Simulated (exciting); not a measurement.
A run of exciting sodium is set up as follows.

File input.xml:

```xml
<input>
  <title>NbRu</title>
  <structure speciespath="./" tshift="false">
    <crystal scale="1">
      <basevect>5.669178373877 0.000000000000 0.000000000000</basevect>
      <basevect>0.000000000000 5.669178373877 0.000000000000</basevect>
      <basevect>0.000000000000 0.000000000000 6.387274301235</basevect>
    </crystal>
    <species speciesfile="Ru.xml" rmt="2.3">
      <atom coord="0.500000000000 0.500000000000 0.500000000000"/>
    </species>
    <species speciesfile="Nb.xml" rmt="2.3">
      <atom coord="0.000000000000 0.000000000000 0.000000000000"/>
    </species>
  </structure>
  <groundstate do="fromscratch" ngridk="9 9 8" rgkmax="9" gmaxvr="14" lmaxapw="10" lmaxmat="10" lmaxvr="8" xctype="GGA_PBE_SOL" stype="Fermi Dirac" swidth="0.00183747" nempty="18" ValenceRelativity="iora*" epsengy="1e-05" epspot="1e-05" maxscl="60" tforce="true" outputlevel="normal"/>
</input>
```

Potentials or basis: all-electron LAPW+lo, shipped species files, valence relativity iora*.

Command:

```bash
$ OMP_NUM_THREADS=1 exciting_smp
```

Task: Estimate the band gap on the k mesh.

Result: None (metal or under the smearing width).

Run time: the PBEsol single point behind this (2 atoms in its input) needed 1.8 min (wall time) on one thread of Arm Neoverse V1. The host was shared with other jobs.
